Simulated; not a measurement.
# TiAg (P4/nmm): further runs

Runs on TiAg. Level: PBEsol. Tasks: relaxation of cell and atoms.

Program: an electronic-structure code. These are calculated values, not measurements. Logs are shortened: lines on timing, memory, paths and dates and some standing lists are left out, and cuts for length are marked.

## (1) The crystal as given

It takes space group P4/nmm (No. 129, tetragonal). Conventional cell: a = 2.904 Å, b = 2.904 Å, c = 8.133 Å, α = 90.00°, β = 90.00°, γ = 90.00°. Around Ag (site symmetry 4mm) lie 8 Ag at 2.90 to 2.91 Å and 4 Ti at 2.93 Å. Ti (site symmetry 4mm) is surrounded by 8 Ti at 2.79 to 2.90 Å and 4 Ag at 2.93 Å.

The cell comes from a database or a generator and needn't be the stable form of this composition.

## (2) Relaxation of cell and atoms, PBEsol

Contents of input.yaml:

```yaml
crystal:
  lattice:
    - [2.90381219, 0.0, 0.0]
    - [0.0, 2.90381219, 0.0]
    - [0.0, 0.0, 8.13270293]
  atoms:
    - { symbol: Ag, position: [0.5, 0.0, 0.6267486] }
    - { symbol: Ag, position: [0.0, 0.5, 0.3732514] }
    - { symbol: Ti, position: [0.5, 0.0, 0.116512] }
    - { symbol: Ti, position: [0.0, 0.5, 0.883488] }
hamiltonian:
  xc: pbesol
  pseudopotentials: { kind: paw }
kpoints:
  mp_grid: { grid: [9, 9, 4] }
scf:
  occupations: { method: fermi_dirac, width: 0.05 }
output:
  forces: true
  stress: true
  eigenvalues: true
  write_density: true
  write_potential: true
  elf: true
  volumetric_format: npy
relax:
  f_tol: 0.01
  max_steps: 40
  cell: { stress_tol: 0.05 }
```

Potentials or basis: built-in PAW.

Started as:

```sh
$ dft run input.yaml --threads 2 --pin off --max-ram 5632MiB --backend cpu --events-out ev --progress --plain --runs-dir out
```

What it wrote:

```text
Warning: RAYON_NUM_THREADS=2 ignored (pool sized by the plan → 2); use --threads N
Engine: dft, aarch64-unknown-linux-gnu
Pseudopotentials: kind: paw
Pseudopotential: Ag, paw, valence charge 19, recommended cutoff 420 eV (normal), Ag.paw
Pseudopotential: Ti, paw, valence charge 12, recommended cutoff 420 eV (normal), Ti.paw
Functional definition: PBEsol
  exchange = pbesol_x
  correlation = pbesol_c
Crystal: 4 atoms, lattice volume = 68.576 Å³
Basis set: ecut = 420 eV, 1351 PW (Γ), exchange–correlation on 40×40×120 points (8 copies of the dense FFT grid, shifted against one another)
Bands: 38, of which v1, the nominal top of the filled ones, is band 31 counted from 1 (30 counted from 0)
Symmetry: 16 space group operations
Space group: P4/nmm (ITA 129), of the structure as read, at distance tolerance 4.1e-5 Å
k-points: 45 of 324
Non-local potential: Ag, projectors of the file, l = 0: 3, l = 1: 2, l = 2: 2, l = 3: 1
Non-local potential: Ti, projectors of the file, l = 0: 3, l = 1: 2, l = 2: 3, l = 3: 1
PAW form: soft (Blöchl's): semilocal exchange-correlation on the pseudo side does not see the compensation charge
PAW frozen core: Ag, regenerated for the run's functional, and the local potential with it (the file was generated under x = pbe(κ = 0.804, μ = 0.2195149727645171), c = pbe(β = 0.06672455060314922))
PAW frozen core: Ti, regenerated for the run's functional, and the local potential with it (the file was generated under x = pbe(κ = 0.804, μ = 0.2195149727645171), c = pbe(β = 0.06672455060314922))
PAW one-centre angular grid: Ag, 590 points (default); XC on 64 Gauss nodes
PAW one-centre angular grid: Ti, 590 points (default); XC on 64 Gauss nodes
Initial density: superposition of atomic densities (neutral atoms: chi_scale 0, normalization atom), corrected by the library's trained network
Initial wavefunctions: pseudopotential atomic-orbital guess
Functional: x = pbesol(κ = 0.804, μ = 0.12345679012345678), c = pbesol(β = 0.046)
SCF iter   1: F=—  HF=-19992.625779 eV  |F-HF|=—  |Δ(HF+E_count)|=         —  Δρ=9.76e-3  dr2=5.42e-2  ethr=1.77e-3  ⟨swp⟩=3.6  Hψ=5187  notcnv=0
preconditioner: auto → Kerker (q_TF=auto, 2.683 Å⁻¹)  [metal: Δε(μ)=0.016 eV  Ē_g=5.505 eV  σ=0.050 eV  W_gap=0.08  n_scr=26 (ndim 8)  ℏωp=24.6 eV  f_vac=0.000  D(μ)=1.31/eV (n_scr^D=4)]
SCF iter   2: F=—  HF=-19992.615510 eV  |F-HF|=—  |Δ(HF+E_count)|=   1.03e-2  Δρ=4.13e-3  dr2=9.09e-3  ethr=8.74e-5  ⟨swp⟩=2.1  Hψ=2952  notcnv=0  defer=13
SCF iter   3: F=—  HF=-19992.614076 eV  |F-HF|=—  |Δ(HF+E_count)|=   1.43e-3  Δρ=1.31e-3  dr2=1.12e-3  ethr=1.47e-5  ⟨swp⟩=2.0  Hψ=2384  notcnv=0  defer=13
SCF iter   4: F=—  HF=-19992.613941 eV  |F-HF|=—  |Δ(HF+E_count)|=   1.35e-4  Δρ=2.20e-4  dr2=7.89e-5  ethr=1.81e-6  ⟨swp⟩=2.1  Hψ=2104  notcnv=0  defer=13
SCF iter   5: F=—  HF=-19992.613885 eV  |F-HF|=—  |Δ(HF+E_count)|=   5.63e-5  Δρ=6.96e-5  dr2=1.15e-5  ethr=1.27e-7  ⟨swp⟩=2.2  Hψ=2193  notcnv=0  defer=13
SCF iter   6: F=—  HF=-19992.613884 eV  |F-HF|=—  |Δ(HF+E_count)|=   1.01e-6  Δρ=2.00e-5  dr2=8.98e-7  ethr=1.85e-8  ⟨swp⟩=2.0  Hψ=1793  notcnv=0  defer=13
SCF iter   7: F=-19992.613884 eV  HF=-19992.613884 eV  |F-HF|=4.45e-8  |Δ(HF+E_count)|=   7.18e-8  Δρ=4.83e-6  dr2=5.39e-8  ethr=1.61e-10  ⟨swp⟩=8.5  Hψ=10170  notcnv=0
SCF 1 converged in 7 iterations: F = -19992.613884 eV  dr2 = 5.39e-8
relax step   1: F+E_penalty+E_count = -19992.61388386 eV  Δ(F+E_penalty+E_count) = +0.000e0 eV  max|allowed force component| = 1.302e-1 eV/Å  Δτ_max = 0.0000 Å  P = -3.715 GPa  Ω = 68.576 Å³  (7 SCF iters, dr2 threshold 1.00e-7 eV, accepted)
Crystal: 4 atoms, lattice volume = 63.865 Å³
Basis set: ecut = 420 eV, 1255 PW (Γ), exchange–correlation on 40×40×120 points (8 copies of the dense FFT grid, shifted against one another)
Initial density: handed on by an earlier stage of this run
Initial wavefunctions: those handed on with the density
iter 1 solved again at ethr=3.07e-3 eV; its pass at ethr=3.10e-3 eV (dr2=1.91e0 eV) is discarded
SCF iter   1: F=—  HF=-19992.798297 eV  |F-HF|=—  |Δ(HF+E_count)|=         —  Δρ=2.24e-2  dr2=1.91e0  ethr=3.07e-3  ⟨swp⟩=1.0  Hψ=7214  notcnv=0
[... 32 lines left out ...]
iter 5 did not close the SCF: its close was put off for the readings that it lacked (scf_convergence_deferred on its scf_iter line)
SCF iter   5: F=-19992.641505 eV  HF=-19992.641505 eV  |F-HF|=1.06e-7  |Δ(HF+E_count)|=   2.86e-7  Δρ=1.41e-5  dr2=1.34e-7  ethr=2.25e-9  ⟨swp⟩=2.0  Hψ=2293  notcnv=0
SCF iter   6: F=-19992.641505 eV  HF=-19992.641505 eV  |F-HF|=1.02e-8  |Δ(HF+E_count)|=   3.34e-8  Δρ=3.34e-6  dr2=1.35e-8  ethr=2.16e-10  ⟨swp⟩=5.0  Hψ=9555  notcnv=0
SCF 4 converged in 6 iterations: F = -19992.641505 eV  dr2 = 1.35e-8
relax step   4: F+E_penalty+E_count = -19992.64150530 eV  Δ(F+E_penalty+E_count) = -2.393e-4 eV  max|allowed force component| = 5.849e-3 eV/Å  Δτ_max = 0.0008 Å  P = -0.010 GPa  Ω = 66.434 Å³  energy of the carried Pulay correction = +3.580e-4 eV  (6 SCF iters, dr2 threshold 2.85e-7 eV, accepted)
Initial wavefunctions: pseudopotential atomic-orbital guess (no wavefunctions were taken with the density)
iter 1 solved again at ethr=6.27e-9 eV; its pass at ethr=3.10e-3 eV (dr2=3.89e-6 eV) is discarded
SCF iter   1: F=—  HF=-19992.641168 eV  |F-HF|=—  |Δ(HF+E_count)|=         —  Δρ=5.73e-5  dr2=3.87e-7  ethr=6.27e-9  ⟨swp⟩=3.2  Hψ=9723  notcnv=0
preconditioner: auto → Kerker (q_TF=auto, 2.697 Å⁻¹)  [metal: Δε(μ)=0.085 eV  Ē_g=5.697 eV  σ=0.050 eV  W_gap=0.35  n_scr=26 (ndim 8)  ℏωp=25.0 eV  f_vac=0.000  D(μ)=1.34/eV (n_scr^D=4)]
SCF iter   2: F=—  HF=-19992.641115 eV  |F-HF|=—  |Δ(HF+E_count)|=   5.26e-5  Δρ=2.85e-5  dr2=1.18e-7  ethr=6.24e-10  ⟨swp⟩=2.0  Hψ=2824  notcnv=0
SCF iter   3: F=—  HF=-19992.641115 eV  |F-HF|=—  |Δ(HF+E_count)|=   4.03e-8  Δρ=6.60e-6  dr2=1.53e-8  ethr=1.90e-10  ⟨swp⟩=2.5  Hψ=3019  notcnv=0
SCF iter   4: F=—  HF=-19992.641115 eV  |F-HF|=—  |Δ(HF+E_count)|=   1.48e-9  Δρ=5.71e-7  dr2=1.61e-9  ethr=2.46e-11  ⟨swp⟩=2.3  Hψ=2971  notcnv=0
SCF iter   5: F=—  HF=-19992.641115 eV  |F-HF|=—  |Δ(HF+E_count)|=  1.82e-10  Δρ=2.27e-7  dr2=1.01e-10  ethr=2.60e-12  ⟨swp⟩=1.5  Hψ=1768  notcnv=0
SCF iter   6: F=-19992.641115 eV  HF=-19992.641115 eV  |F-HF|=1.09e-11  |Δ(HF+E_count)|=  1.09e-11  Δρ=6.37e-8  dr2=5.56e-12  ethr=1.00e-12  ⟨swp⟩=5.0  Hψ=6725  notcnv=0
SCF 5 converged in 6 iterations: F = -19992.641115 eV  dr2 = 5.56e-12
relax step   5: F+E_penalty+E_count = -19992.64111524 eV  Δ(F+E_penalty+E_count) = +3.901e-4 eV  max|allowed force component| = 5.840e-3 eV/Å  Δτ_max = 0.0000 Å  P = -0.004 GPa  Ω = 66.434 Å³  stress off target by 1.92e-2 GPa  SCF on the basis re-selected at this cell (its energy is not comparable with the rows above)  (6 SCF iters)
basis re-selected at this cell: Δ(F+E_penalty+E_count) = +3.901e-4 eV, ΔP = +0.005 GPa vs the last step (what re-selecting the basis moved, of the pressure what is left beyond the Pulay correction that the steps carried, after the strain that the cell walked since its last selection, with what the two solves' SCF thresholds leave and, on support functions, any second-order correction that the steps lacked; it is no measure of the basis error at this ecutwfc). This SCF's stress stands 1.92e-2 GPa from its target on what of the cell is left free (relax.cell.stress_tol is 5.00e-2 GPa) and its largest allowed force component is 5.84e-3 eV/Å (relax.f_tol is 1.00e-2 eV/Å): within both
SCF converged after 6 iterations
Free energy (F): -19992.641115 eV
Harris-Foulkes:  -19992.641115 eV  (|F-HF|=1.09e-11)
Internal energy: -19992.629375 eV  (E = F + TS)
E sigma→0 (E₀):  -19992.635245 eV
Entropy (-TS):   -0.011741 eV (-2.935 meV/atom)
Fermi energy:    16.029016 eV
--- Per-component energies (eV) ---
  E_band       = -785.216298
  E_kinetic    = 1600.420883
  E_local      = -6612.858842  (includes V_loc(G=0)·N_el)
  E_nonlocal   = 181.163029
  E_hartree    = 2960.234672
  E_xc         = -562.534625
  E_vxc        = -714.107488  (∫ρ·V_xc dr)
  E_paw        = -9711.994698  (= ΣΔE_a)
  E_vpaw       = -1160.304207  (= ΣTr[D̂ρ^β])
  E_aug_tail   = 0.000832  (compensation charges beyond the density's cutoff)
  E_ewald      = -7847.984871
  E_core_change = 0.924247  (= ΣΔE_core)
  E_smearing   = -0.011741  (= −TS)
  E_closure    = 0.000000  (closes the sum)
  Σ components = -19992.641115   (vs F -19992.641115, Δ=0.00e0)
--- Forces (eV/Å), atoms counted from 1 ---
  atom   1  Ag     0.00000000     0.00000000    -0.00584049
  atom   2  Ag     0.00000000     0.00000000     0.00584049
  atom   3  Ti     0.00000000     0.00000000    -0.00340600
  atom   4  Ti     0.00000000     0.00000000     0.00340600
  max |Σ_I F_I| component: 4.34e-19 eV/Å
--- Stress (GPa, compression-positive) ---
        0.002841       0.000000       0.000000
        0.000000       0.002841       0.000000
        0.000000       0.000000      -0.019156
  P = ⅓ Tr σ = -0.0045 GPa (-0.045 kbar)
--- Band table (eV; the first three rows and the last of 45) ---
  k-point 0: bands = ["-76.3159", "-76.3047", "-40.5967", "-40.4491", "-39.8387", "-39.7643", "-39.7643", "-39.7600", "-39.7341", "-39.7341", "-17.1096", "-16.7744", "-16.7744", "-16.6652", "-16.5681", "-16.5681", "8.3865", "9.4705", "9.5990", "10.3125", "10.6532", "11.2438", "11.2438", "11.4467", "12.1100", "12.2199", "12.2199", "12.3755", "12.4675", "14.4430", "14.9008", "16.1780", "17.2675", "17.2675", "17.5591", "18.5600", "18.6740", "19.0617"]
  k-point 1: bands = ["-76.3159", "-76.3047", "-40.5966", "-40.4492", "-39.8384", "-39.7643", "-39.7643", "-39.7602", "-39.7341", "-39.7341", "-17.1096", "-16.7744", "-16.7744", "-16.6652", "-16.5681", "-16.5681", "8.4897", "9.4555", "9.6012", "10.3088", "10.4166", "11.1292", "11.2445", "11.2445", "12.1101", "12.2180", "12.2180", "12.4673", "13.0541", "14.4504", "15.0026", "16.1708", "17.1819", "17.2907", "17.2907", "18.4691", "18.5605", "19.0222"]
  k-point 2: bands = ["-76.3159", "-76.3047", "-40.5965", "-40.4494", "-39.8381", "-39.7643", "-39.7643", "-39.7604", "-39.7341", "-39.7341", "-17.1095", "-16.7744", "-16.7744", "-16.6653", "-16.5681", "-16.5681", "8.6247", "9.4158", "9.6034", "10.1502", "10.3052", "11.0275", "11.2453", "11.2453", "12.1103", "12.2161", "12.2161", "12.4672", "13.5615", "14.4579", "15.2397", "16.1635", "16.5896", "17.3147", "17.3147", "18.3595", "18.5610", "18.9819"]
  k-point 44: bands = ["-76.2979", "-76.2976", "-40.4267", "-40.4222", "-39.8551", "-39.8551", "-39.8137", "-39.8107", "-39.7857", "-39.7821", "-17.1916", "-17.1892", "-16.8937", "-16.8588", "-16.7967", "-16.7629", "9.6655", "9.6694", "9.8631", "9.8685", "11.2764", "11.3245", "11.6925", "11.6950", "12.7502", "12.8626", "14.2425", "14.3020", "15.0247", "15.0836", "15.9479", "16.5395", "18.5488", "18.6019", "19.0901", "19.5278", "19.7356", "20.1164"]
--- Relaxed structure (4 steps of the walk, 3 accepted, 1 SCFs on fresh bases) ---
  F+E_penalty+E_count = -19992.64111524 eV   max|allowed force component| = 5.840e-3 eV/Å   (the final SCF, on the basis selected at the relaxed cell)
  cell:  # Å, volume = 66.4341 Å³
    - [2.864517872743935, -2.391055954529359e-34, 0.0]
    - [-2.391055954529359e-34, 2.864517872743935, 0.0]
    - [0.0, 0.0, 8.096322934230713]
  atoms:
    - { symbol: Ag, position: [0.5, 9.067760493979949e-37, 0.6275997739036919] }
    - { symbol: Ag, position: [-3.1089464550788166e-36, 0.5, 0.3724002260963079] }
    - { symbol: Ti, position: [0.5, -6.4769717814141344e-37, 0.11579309972936841] }
    - { symbol: Ti, position: [3.108946455078822e-36, 0.5, 0.8842069002706315] }
```

Wall time 31 s (2 threads of Arm Neoverse N1, shared host); peak memory 0.42 GiB.

What came out:

```yaml
Free_energy: -19992.6411 eV
Relaxed_volume: 16.61 Å³/atom
Relaxed_cell: a = 2.865 Å, b = 2.865 Å, c = 8.096 Å, α = 90.00°, β = 90.00°, γ = 90.00°
Space_group_after_relaxing_to_0.05_Å: P4/nmm (No. 129)
Energy_gained_by_relaxing: 6.8 meV/atom
Ionic_steps: 4
Pressure_after_relaxing: 0.0 GPa
Largest_force_after_relaxing: 0.006 eV/Å
Band_gap_on_the_k_mesh: none (metal or under the smearing width)
```

Forces in eV/Å, atoms in the order of the input:
```
Ag   0.000  0.000 -0.006
Ag   0.000  0.000  0.006
Ti   0.000  0.000 -0.003
Ti   0.000  0.000  0.003
```

The path:
```csv
step,energy change (eV),largest force (eV/Å),volume (Å³)
1,0.0000,0.1302,68.58
2,-0.0274,0.0089,66.57
3,-0.0276,0.0058,66.43
4,-0.0272,0.0058,66.43
```

Final structure:
```
Ag Ti
1.0
     2.86452    0.00000    0.00000
     0.00000    2.86452    0.00000
     0.00000    0.00000    8.09632
Ag Ti
2 2
Direct
  0.50000 0.00000 0.62760
  0.00000 0.50000 0.37240
  0.50000 0.00000 0.11579
  0.00000 0.50000 0.88421
```

Levels at points of the mesh, in eV from the Fermi level:
```csv
k point,band 27,band 28,band 29,band 30,band 31,band 32,band 33,band 34,band 35,band 36
"(0.00, 0.00, 0.00)",-3.81,-3.65,-3.56,-1.59,-1.13,0.15,1.24,1.24,1.53,2.53
"(0.00, 0.00, -0.50)",-3.81,-3.56,-2.47,-1.57,-0.79,0.13,0.56,1.29,1.29,2.33
```

Caveat: the plane-wave basis is chosen anew once the cell has moved, so the energies of steps on either side of that aren't comparable; the PAW data sets come from PBE, with cores solved anew for the run's functional, which leaves a small shift of forces and pressure.

[end of part 1 of 2]
